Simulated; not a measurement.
## Cancellation of cutoff errors in FePt₃

The calculation used DFT PBE, scalar-relativistic, plane waves, PAW.

```
CELL_PARAMETERS angstrom
3.86400 0.00000 0.00000
0.00000 3.86400 0.00000
0.00000 0.00000 3.86400
ATOMIC_POSITIONS crystal
Fe 0.00000 0.00000 0.00000
Pt 0.00000 0.50000 0.50000
Pt 0.50000 0.00000 0.50000
Pt 0.50000 0.50000 0.00000
```

- Γ-centred k-mesh: 12×12×12
- occupation rule: Gaussian smearing, 0.1 eV
- list of starting moments (μB, in atom order): 3.6 0.42 0.42 0.42
- check for lower electronic states after the SCF: on

A second cell has all atoms moved and the lattice slightly strained:

```yaml
crystal:
  lattice:
    - [3.89528, -0.00607, 0.00199]
    - [-0.00607, 3.85384, 0.04179]
    - [0.00199, 0.04179, 3.85983]
  atoms:
    - { symbol: Fe, position: [0.99163, 0.97064, 0.00061] }
    - { symbol: Pt, position: [0.02913, 0.46515, 0.50001] }
    - { symbol: Pt, position: [0.48034, 0.00550, 0.48589] }
    - { symbol: Pt, position: [0.51444, 0.52550, 0.99483] }
```

It ran on a 8×8×8 mesh, another than the first cell's, which shifts the difference by nearly the same amount at every cutoff. Both were run at several values of the cutoff; energies per atom at zero smearing, errors against the largest value (600 eV), which isn't proved converged itself.

```csv
cutoff,"error, first cell (meV)","error, second cell (meV)"
200 eV,12030.58,11894.95
250 eV,1745.29,1763.48
300 eV,187.95,192.10
350 eV,14.08,14.18
420 eV,2.56,2.62
```

Q: At the largest value the second cell lies 89.80 meV/atom above the first. What is the error of that difference at each value, and where does each quantity come within 1 meV/atom?

A: The error of the difference is the second cell's error less the first's:
```csv
cutoff,difference (meV),its error (meV)
200 eV,-45.83,-135.63
250 eV,107.99,18.19
300 eV,93.95,4.16
350 eV,89.90,0.10
420 eV,89.86,0.06
```

No value below the largest brings the first cell's total energy within 1 meV/atom, while the difference is there from 350 eV on. Most of the error cancels, by a factor of about 89 in the median. A missing short wave mostly misdescribes the region near each nucleus, which both cells share; what doesn't cancel comes largely from the change of volume and bonding.

Timing: 12 timed runs behind this (PBE single point; inputs of 4 atoms) took 8 to 92 s of wall time each (median 36 s), on one thread of AMD EPYC 9R45 (Zen 5) or Arm Neoverse V2. Launch command: `dft run input.yaml --threads 1 --pin off --max-ram 2560MiB --backend cpu --events-out ev --progress --plain --runs-dir out`. The hosts were shared with other jobs. The program was a development build.
